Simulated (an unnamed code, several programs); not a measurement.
AgNbO₃ (Pm-3m) from a database structure, relaxed with r2SCAN in the unnamed code (plane waves, PAW): space group Pm-3m (No. 221), cubic; conventional cell a = 3.961 Å, 12.43 Å³ an atom. Nb has 6 O at 1.98 Å; Ag has 12 O at 2.80 Å; O has 2 Nb at 1.98 Å and 4 Ag at 2.80 Å. The cell was then scaled with its shape and fractional coordinates held. Calculated for a static, non-magnetic cell.

| V (Å³/atom) | E (meV/atom) |
| --- | --- |
| 11.688 | 33.00 |
| 12.061 | 7.75 |
| 12.434 | 0.00 |
| 13.180 | 26.86 |

**Question.** Pass a cubic E = c₀ + c₁u + c₂u² + c₃u³, with u = V − 12.341 Å³, through these points.

**Answer.** c₀ = 0.43, c₁ = -9.799, c₂ = 56.052, c₃ = -8.1414 (meV and Å³).

**Question.** Where is the minimum, and what bulk modulus follows?

**Answer.** dE/du = 0 at u = +0.089, so V₀ = 12.43 Å³. B = V₀ d²E/dV² = 12.43 × (2c₂ + 6c₃u) = 12.43 × 107.751 = 1339 meV/Å³, and 1 meV/Å³ is 0.16022 GPa: 215 GPa. A third-order Birch-Murnaghan fit to all five points gives 12.43 Å³ and 212 GPa.

**Question.** Predict the energy and the pressure at the withheld volume, 12.807 Å³.

**Answer.** With u = +0.466: E ≈ 7.21 meV and P = −dE/dV ≈ -5.95 GPa. The run gives 7.12 meV and, from its stress, -5.92 GPa.

Time and hardware: 5 of the runs behind this (r2SCAN single point; inputs of 5 atoms) took 3.2 to 3.5 s of wall time each (median 3.3 s), on 2 threads of Arm Neoverse V1. Launch command: `dft run input.yaml --threads 2 --pin off --max-ram 3686MiB --backend cpu --events-out ev --progress --plain --runs-dir out`. The hosts were shared, and the unnamed code was a development build.
